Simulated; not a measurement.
# CoH under changes of volume

One of the cells (6.260 Å³/atom); the others are scaled copies at fixed shape and fractional positions:

```
CELL_PARAMETERS angstrom
0.00000 1.84296 1.84296
1.84296 0.00000 1.84296
1.84296 1.84296 0.00000
ATOMIC_POSITIONS crystal
Co 0.00000 0.00000 0.00000
H 0.50000 0.50000 0.50000
```

The cell comes from a database or a generator and needn't be the stable form of this composition.

* Program: an electronic-structure code
* Functional: PBE
* Potentials or basis: built-in PAW
* Cutoff: 420 eV (not typed: the program's choice for these potentials)
* k mesh: 12 × 12 × 12
* Occupations: fermi-dirac, width 0.05 eV
* Spin: collinear spin, ferromagnetic start
* Starting moments: [2.0, 0.0] μB

```csv
volume (Å³/atom),energy over the lowest point (meV/atom),pressure (GPa),moment (μB per cell)
5.884,24.58,18.7,1.11
6.009,?,?,?
6.134,4.30,7.5,1.15
6.260,0.35,2.7,1.17
6.385,0.00,-1.5,1.18
6.510,2.80,-5.3,1.20
6.635,8.44,-8.8,1.22
```

**Question.** What does the run at 6.009 Å³/atom give?

**Answer.** Energy over the lowest point 12.21 meV/atom; pressure 12.8 GPa; moment 1.14 μB per cell.

Worked out: A Birch-Murnaghan fit of order 3 (a polynomial in V^(-2/3)) to the other rows has its minimum at 6.34 Å³/atom with B0 = V·E''(V) = 215 GPa and B' = 4.8. It gives 12.21 meV/atom at 6.009 Å³/atom, against the run's 12.21, and -dE/dV = 12.9 GPa, against 12.8. A straight line through the other rows of the moment, of slope 0.143 μB per Å³/atom, gives 1.13 μB, against the run's 1.14.

Energies are extrapolated to zero smearing.

Cost: 7 timed runs behind this (PBE single point; inputs of 2 atoms) took 1.3 to 1.6 s of wall time each (median 1.4 s), on 2 threads of Arm Neoverse V2. Launch command: `dft run input.yaml --threads 2 --pin off --max-ram 5120MiB --backend cpu --events-out ev --progress --plain --runs-dir out`. The hosts were shared, and the program was a development build.
